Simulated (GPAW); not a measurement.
**EuZn in GPAW: convergence with k mesh**

Input of the first run (k mesh 2 × 2 × 2); the others differ in this setting and in those tied to it:

Contents of run.py:

```python
from ase.dft.bandgap import bandgap
from ase.io import read, write
from ase.units import GPa
from gpaw import GPAW, PW

atoms = read('EuZn.xyz')
atoms.set_initial_magnetic_moments([7.0, 0.0])

calc = GPAW(mode=PW(800),
            xc='PBE',
            kpts={'size': (2, 2, 2), 'gamma': True},
            occupations={'name': 'fermi-dirac', 'width': 0.05},
            nbands=29,
            convergence={'density': 1e-05, 'energy': 1e-05},
            maxiter=100,
            txt='gpaw.txt')
atoms.calc = calc
energy = atoms.get_potential_energy()
forces = atoms.get_forces()
stress = atoms.get_stress()
calc.write('gs.gpw')
write('result.traj', atoms)
print(f'Energy: {energy:.6f} eV')
print('Forces (eV/A):')
print(forces.round(4))
print('Stress (GPa):', (stress / GPa).round(3))
print('Moments:', calc.get_magnetic_moments().round(3))
print('Fermi level:', round(calc.get_fermi_level(), 4), 'eV')
print(f'Gap: {bandgap(calc)[0]:.4f} eV, direct: {bandgap(calc, direct=True)[0]:.4f} eV')
```

Contents of EuZn.xyz:

```xyz
2
Lattice="3.8080000000 0.0000000000 0.0000000000 0.0000000000 3.8080000000 0.0000000000 0.0000000000 0.0000000000 3.8080000000" Properties=species:S:1:pos:R:3 pbc="T T T"
Eu     0.0000000000      0.0000000000      0.0000000000
Zn     1.9040000000      1.9040000000      1.9040000000
```

Potentials or basis: GPAW PAW data sets (gpaw-data 1.2.1), pw.

Command:

```console
$ OMP_NUM_THREADS=1 python run.py
```

Hardware: 1 thread of Arm Neoverse V1 (shared host).

The values tried are 2 × 2 × 2, 3 × 3 × 3, 4 × 4 × 4, 5 × 5 × 5, 6 × 6 × 6, 8 × 8 × 8, 9 × 9 × 9, loosest first. From which on does the largest site moment stay within 0.02 μB of the tightest run that finished?

From 4 × 4 × 4 on.

```tsv
k mesh	energy less the tightest run, at zero smearing (meV/atom)	pressure (GPa)	largest site moment (μB)	SCF cycles	CPU time (s)	peak memory (GiB)
2 × 2 × 2	-127.97	-2.60	6.66	18	26	0.2
3 × 3 × 3	61.67	-2.28	6.57	16	23	0.2
4 × 4 × 4	36.06	-1.61	6.61	16	46	0.22
5 × 5 × 5	-5.57	-1.51	6.59	16	45	0.22
6 × 6 × 6	-12.31	-1.52	6.59	16	77	0.25
8 × 8 × 8	0.11	-1.52	6.60	16	140	0.3
9 × 9 × 9	0.00	-1.53	6.60	16	130	0.3
```

Against the tightest run, the energy stays within 1 meV/atom from 8 × 8 × 8 on; the pressure stays within 0.1 GPa from 4 × 4 × 4 on. Meshes of other sizes hit other points, so gaps and Fermi surfaces needn't settle smoothly. The tightest run that finished is the yardstick and may itself not be fully converged.

Caveat, for the tightest run too: one-centre terms of the f shell are cut off; spin-orbit coupling is left out, which moves the levels of the heavy elements; without U or exact exchange the f levels are misplaced, which can close gaps and shift moments and volumes. The state reached can hang on the start; a lower one may exist.
